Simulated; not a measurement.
## Energy landscape near a CaHg structure

All numbers below come from DFT PBE, scalar-relativistic, plane waves, PAW.

Cutoff 420 eV; k points 12×12×12 on the computed 2-atom cell (Γ-centred); Gaussian smearing, width 0.10 eV; no spin polarisation.

Reference cell:

```
CELL_PARAMETERS angstrom
3.75465 0.00000 0.00000
0.00000 3.75465 0.00000
0.00000 0.00000 3.75465
ATOMIC_POSITIONS crystal
Ca 0.00000 0.00000 0.00000
Hg 0.50000 0.50000 0.50000
```

Each variant moves atoms of this cell by the vectors given, if any (Å), and then applies a symmetric strain (tensor components, Cartesian axes). The reference cell isn't relaxed at this level. Energies are per atom at zero smearing, counted from the lowest variant. Pressure is positive in compression.

1. strain (xx yy zz yz xz xy, %) 0.68 0.68 0.68 0.00 0.00 0.00
2. strain (xx yy zz yz xz xy, %) -3.06 -3.06 -3.06 0.00 0.00 0.00
3. strain (xx yy zz yz xz xy, %) 3.57 3.57 3.57 0.00 0.00 0.00

| variant | ΔE (meV/atom) | P (GPa) | space group |
| --- | --- | --- | --- |
| 1 | 0.0 | 0.58 | Pm-3m |
| 2 | 56.0 | 6.23 | Pm-3m |
| 3 | 12.9 | -2.11 | Pm-3m |

Spin–orbit coupling is left out, which can shift energies with elements as heavy as these.

Time and hardware: 3 timed runs behind this (PBE single point; inputs of 2 atoms) took 8.6 to 10 s of wall time each, on one thread (processor not recorded). Launch command: `dft run input.yaml --threads 1 --pin off --max-ram 1331MiB --backend cpu --events-out ev --progress --plain --runs-dir out`. The program was a development build.
